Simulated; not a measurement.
Method: DFT PBE, scalar-relativistic, plane waves, PAW. Settings: cutoff 420 eV, Γ-centred meshes spaced at most about 0.3 Å⁻¹ (2π included), Gaussian smearing. No spin polarisation.

These are static total energies at zero pressure.

Problem. Order these relaxed structures of CaHBr by energy, lowest first, with the energy over the lowest of them.
1.

```xyz
6
Lattice="4.6029 0.0000 0.0000 0.0000 4.6029 0.0000 0.0000 0.0000 6.8546" Properties=species:S:1:pos:R:3 pbc="T T T"
Ca    0.0000    2.3014    0.0000
Ca    2.3014    0.0000    3.4273
H     2.3014    2.3014    1.7136
H     2.3014    2.3014    5.1409
Br    0.0000    0.0000    5.1409
Br    0.0000    0.0000    1.7136
```

2.

```xyz
6
Lattice="-1.8071 1.8071 10.2614 1.8071 -1.8071 10.2614 1.8071 1.8071 -10.2614" Properties=species:S:1:pos:R:3 pbc="T T T"
Ca    0.0000    0.0000   16.4402
Ca    0.0000    1.8071    1.0482
H     0.0000    0.0000    5.8701
H     1.8071    0.0000    0.7395
Br    0.0000    0.0000   13.5695
Br    1.8071    0.0000    8.4388
```

3.

```xyz
6
Lattice="4.5066 0.0000 0.0000 -2.2533 3.9028 0.0000 0.0000 0.0000 6.8335" Properties=species:S:1:pos:R:3 pbc="T T T"
Ca    0.0000    0.0000    0.0000
Ca    0.0000    0.0000    3.4167
H     0.0000    2.6019    1.7084
H     2.2533    1.3009    5.1251
Br    0.0000    2.6019    5.1251
Br    2.2533    1.3009    1.7084
```

4.

```xyz
9
Lattice="4.8700 0.0000 0.0000 -2.4350 4.2175 0.0000 0.0000 0.0000 10.1923" Properties=species:S:1:pos:R:3 pbc="T T T"
Ca    2.4350    1.4058    2.1174
Ca    2.4350    1.4058    8.0749
Ca    0.0000    2.8117    5.0962
H     0.0000    0.0000    3.5317
H     0.0000    0.0000    6.6606
H     0.0000    0.0000    0.0000
Br    0.0000    2.8117    2.0484
Br    0.0000    2.8117    8.1440
Br    2.4350    1.4058    5.0962
```

5.

```xyz
6
Lattice="3.8344 0.0000 0.0000 0.0000 3.8344 0.0000 0.0000 0.0000 9.0450" Properties=species:S:1:pos:R:3 pbc="T T T"
Ca    0.0000    1.9172    1.2961
Ca    1.9172    0.0000    7.7489
H     0.0000    0.0000    0.0000
H     1.9172    1.9172    0.0000
Br    0.0000    1.9172    6.3747
Br    1.9172    0.0000    2.6703
```

Solution. 5 (0 meV/atom), 2 (311 meV/atom), 1 (337 meV/atom), 4 (575 meV/atom), 3 (776 meV/atom). Forms: cell 5 P4/nmm; cell 2 I4_1md; cell 1 P4_2/mmc; cell 4 P-6m2; cell 3 P6_3/mmc. Counting Br or H atoms around Ca (for each partner element, those within 1.25 times its shortest distance or 1.15 times the sum of covalent radii, where it is the nearest in units of that sum or under 1.3; a plus sign parts groups by distance over the sum of covalent radii; a slash parts the counts of unlike sites): cell 5 has Ca 8; cell 2 has Ca 3+4; cell 1 has Ca 4; cell 4 has Ca 4/5; cell 3 has Ca 6. Origin: cell 1, cell 2, cell 3 and cell 4, invented; cell 5, reached from a cell as deposited in COD, among other starts.

No dispersion correction is applied, so the spacing and binding between layers, chains or molecules are poorly described (P4/nmm), and this can change margins and order among such cells. With hydrogen, zero-point motion can shift such differences by 10 meV/atom or more. Cells relaxed within their symmetry can be saddle points. Some candidate types were left out of the draw beforehand, so a known form may be missing.
